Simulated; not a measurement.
## A plane-wave run on TiAs

The input, for the program (plane waves, PAW):

```yaml
crystal:
  lattice:
    - [1.827939, 3.166081, 0.0]
    - [-1.827939, 3.166081, 0.0]
    - [0.0, 0.0, 12.319811]
  atoms:
    - { symbol: As, position: [0.0, 0.0, 0.0] }
    - { symbol: As, position: [0.0, 0.0, 0.5] }
    - { symbol: As, position: [0.3333, 0.3334, 0.75] }
    - { symbol: As, position: [0.6666, 0.6667, 0.25] }
    - { symbol: Ti, position: [0.3333, 0.3334, 0.125] }
    - { symbol: Ti, position: [0.6666, 0.6667, 0.625] }
    - { symbol: Ti, position: [0.3333, 0.3334, 0.375] }
    - { symbol: Ti, position: [0.6667, 0.6667, 0.875] }
  symmetry: { tolerance: 0.0003 }
kpoints:
  mp_grid: { grid: [6, 6, 2], shift: [0, 0, 0] }
  band_path:
    path:
      - [0.0, 0.0, 0.0]
      - [0.49999996, -1.8e-07, 0.0]
      - [0.66666649, 0.33333307, 0.0]
      - [0.0, 0.0, 0.0]
      - [0.0, 0.0, 0.5]
      - [0.49999996, -1.8e-07, 0.5]
      - [0.66666649, 0.33333307, 0.5]
      - [0.0, 0.0, 0.5]
      - [0.49999996, -1.8e-07, 0.5]
      - [0.49999996, -1.8e-07, 0.0]
      - [0.66666649, 0.33333307, 0.5]
    npoints: 1
magnetization:
  spin_polarized: false
scf:
  occupations: { method: fermi_dirac, width: 0.0155 }
hamiltonian:
  pseudopotentials: { kind: paw }
  xc:
    exchange: pbe
    correlation: pbe
    exx: { coeff: 0.358, omega: 0.202 }
basis:
  ecutwfc: 420
  fft_grid_basis: typed
output:
  forces: true
  stress: true
  eigenvalues: true
  bader: true
  populations: true
  elf: true
  write_potential: true
  volumetric_format: npy
  dos:
    e_range: [-12, 8]
    de: 0.05
    projected: { site_lists: { As: [As], Ti: [Ti] } }
```

Run as

```sh
dft run input.yaml --threads 2 --pin off --max-ram 5632MiB --backend cpu --events-out ev --progress --plain --runs-dir out
```

Parts of the output:

```
SCF iter   1: F=—  Δρ=2.55e-3  dr2=8.44e-3
SCF iter   2: F=—  Δρ=8.25e-4  dr2=3.70e-4
SCF iter   3: F=—  Δρ=3.97e-4  dr2=8.17e-5
SCF iter   4: F=—  Δρ=1.19e-4  dr2=2.66e-5
SCF iter   5: F=—  Δρ=2.51e-5  dr2=9.35e-7
SCF iter   6: F=—  Δρ=4.02e-6  dr2=2.30e-8
SCF iter   7: F=—  Δρ=1.58e-6  dr2=1.50e-9
SCF iter   8: F=-29430.4413 eV  Δρ=4.03e-7  dr2=1.64e-10 (applied; sched 1.39e-12)
SCF iter   1: F=—  Δρ=3.20e-2  dr2=2.13e0
SCF iter   2: F=—  Δρ=1.43e-2  dr2=4.84e-1
…
SCF iter   7: F=—  Δρ=1.16e-6  dr2=1.50e-9
SCF iter   8: F=—  Δρ=5.09e-7  dr2=1.77e-10 (applied; sched 1.11e-12)
SCF iter   9: F=-29434.1717 eV  Δρ=2.43e-7  dr2=5.30e-11 (applied; sched 1.00e-12)
hybrid outer 2: dexx = +3.216e-5 eV, tail = 9.51e-7 eV, Δε = 6.43e-3 eV (about 2.91e-4 eV left of the loop's levels), ΔF = 9.24e-5 eV/Å (tail 4.41e-5)
SCF iter   1: F=—  Δρ=9.36e-6  dr2=2.09e-7
SCF iter   2: F=—  Δρ=5.23e-6  dr2=1.68e-8
SCF iter   3: F=—  Δρ=3.13e-6  dr2=5.56e-9
SCF iter   4: F=—  Δρ=1.67e-6  dr2=6.18e-9
SCF iter   5: F=-29434.1717 eV  Δρ=4.65e-7  dr2=3.88e-10  defer=2
hybrid outer 3: dexx = +1.868e-7 eV, tail = 2.79e-9 eV, Δε = 4.60e-4 eV (about 2.73e-5 eV left of the loop's levels), ΔF = 2.02e-5 eV/Å (tail 5.42e-5)
Free energy (F): -29434.1717 eV
Frozen-core exchange: fock
Harris-Foulkes:  -29434.1717 eV  (|F-HF|=3.49e-10)
Internal energy: -29434.1703 eV  (E = F + TS)
E sigma→0 (E₀):  -29434.1710 eV
Entropy (-TS):   -0.0014 eV (-0.181 meV/atom)
Fermi energy:    13.6127 eV
--- Per-component energies (eV) ---
  E_band       = -1849.4485
  E_kinetic    = 1496.8908
  E_local      = -9384.8967  (includes V_loc(G=0)·N_el)
  E_nonlocal   = -2668.2136
  E_hartree    = 4830.8469
  E_xc         = -515.1067
  E_vxc        = -579.8711  (∫ρ·V_xc dr)
  E_exx        = -578.3492  (= α·E_x^exact, valence–valence)
  E_paw        = -11140.7079  (= ΣΔE_a)
  E_vpaw       = 781.6461  (= ΣTr[D̂ρ^β])
  E_aug_tail   = 0.0006  (compensation charges beyond the density's cutoff)
  E_ewald      = -11469.2950
  E_core_change = -5.3395  (= ΣΔE_core)
  E_smearing   = -0.0014  (= −TS)
--- Forces (eV/Å), atoms counted from 1 ---
  atom   1  As     0.0000     0.0000     0.0000
  atom   2  As     0.0000     0.0000     0.0000
  atom   3  As     0.0000     0.0000     0.0000
  atom   4  As     0.0000     0.0000     0.0000
  atom   5  Ti     0.0000     0.0000    -0.7724
  atom   6  Ti     0.0000     0.0000    -0.7724
  atom   7  Ti     0.0000     0.0000     0.7724
  atom   8  Ti     0.0000     0.0000     0.7724
--- Stress (GPa, compression-positive) ---
       -6.5281       0.0000       0.0000
        0.0000      -6.5281       0.0000
        0.0000       0.0000      -8.4514
  P = ⅓ Tr σ = -7.1692 GPa (-71.692 kbar)
--- Löwdin populations: 8 sites ---
  site symbol       q [e]
     0     As     15.6269
     1     As     15.6269
     2     As     15.5548
     3     As     15.5548
     4     Ti     11.2733
     5     Ti     11.2733
     6     Ti     11.2733
     7     Ti     11.2733
  spilling = 0.0050 (of n_electrons = 108.0000)
```

Total energies depend on the potentials used, so only differences within one code and one set of settings carry meaning.

Origin: a database entry at a rescaled volume. Caveats: the exchange threshold is loose for a stress; the SCF threshold is loose for a stress; the k mesh is coarse if the cell is a metal.

It took 5.7 min on 2 threads of Intel(R) Xeon(R) 6975P-C (Granite Rapids), with other jobs on the host, peak memory 3.2 GiB, starting from the program's own first density.
